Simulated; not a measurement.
SO2 on the (100) surface of ZnS, space group P6_3mc (No. 186) (top face towards +c; held atoms: 1, 2, 3, 4, 5, 6, 7, 8), one molecule per 47.3 Å². Starting structure (heteroatom down, lowest atom O over a bridge Zn-Zn site; the molecule's atoms stand last):

```yaml
crystal:
  lattice:
    - [7.58789, 0.00000, 0.00000]
    - [0.00000, 6.23549, 0.00000]
    - [0.00000, 0.00000, 24.66957]
  atoms:
    - { symbol: Zn, position: [0.50000, 0.99439, 0.32429] }
    - { symbol: Zn, position: [0.00000, 0.99439, 0.32429] }
    - { symbol: S, position: [0.50000, 0.62061, 0.32429] }
    - { symbol: S, position: [0.00000, 0.62061, 0.32429] }
    - { symbol: Zn, position: [0.75000, 0.49439, 0.36868] }
    - { symbol: Zn, position: [0.25000, 0.49439, 0.36868] }
    - { symbol: S, position: [0.75000, 0.12061, 0.36868] }
    - { symbol: S, position: [0.25000, 0.12061, 0.36868] }
    - { symbol: Zn, position: [0.75000, 0.98954, 0.46142] }
    - { symbol: Zn, position: [0.25000, 0.98954, 0.46142] }
    - { symbol: S, position: [0.75000, 0.61196, 0.46058] }
    - { symbol: S, position: [0.25000, 0.61196, 0.46058] }
    - { symbol: Zn, position: [0.00000, 0.43419, 0.48334] }
    - { symbol: Zn, position: [0.50000, 0.43419, 0.48334] }
    - { symbol: S, position: [0.00000, 0.09277, 0.50738] }
    - { symbol: S, position: [0.50000, 0.09277, 0.50738] }
    - { symbol: O, position: [0.25000, 0.43419, 0.54224] }
    - { symbol: S, position: [0.29767, 0.39389, 0.59378] }
    - { symbol: O, position: [0.20233, 0.47448, 0.63501] }
```

Method: DFT PBE+D3(BJ), scalar-relativistic, plane waves, PAW. Settings: cutoff 420 eV, Γ-centred mesh 2×3×1 on the computed 19-atom cell, Gaussian smearing of 0.05 eV; no spin polarisation. A dipole correction removes the field between periodic images along c.

E_ads is per molecule, from the clean relaxed slab and the free relaxed molecule; negative means bound; no zero-point or thermal terms, forces under 0.04 eV/Å, and the free molecule is spin-polarised where open-shell. Heights count from the highest slab atom.

**Question.** How strongly does it adsorb?

**Answer.** -0.50 eV.

**Question.** Does the molecule survive, and how close does it come to the surface?

**Answer.** It stays whole. Its lowest atom lies 1.73 Å over the highest slab atom; shortest contacts O–Zn 2.14 Å.

**Question.** How does the dipole along +c change?

**Answer.** The dipole changes by -0.059 e·Å a cell.

Each end is the local minimum that its start leads to.

Wall times, where recorded: PBE+D3(BJ) single point (3 runs, 3 to 19 atoms), 2.7 to 15 s each; PBE+D3(BJ) cell relaxation (4 atoms), 30 s; PBE+D3(BJ) relaxation (4 runs, 16 to 19 atoms), 79 s to 13 min each. They ran on 4 threads of Intel Xeon Platinum 8488C (Sapphire Rapids) or Intel Xeon at 2.7 GHz. Launch command of the longest: `dft run input.yaml --threads 4 --pin off --max-ram 12288MiB --backend cpu --events-out ev --progress --plain --runs-dir out`. The times give a sense of scale, and aren't a controlled comparison. The hosts were shared, and the program was a development build.
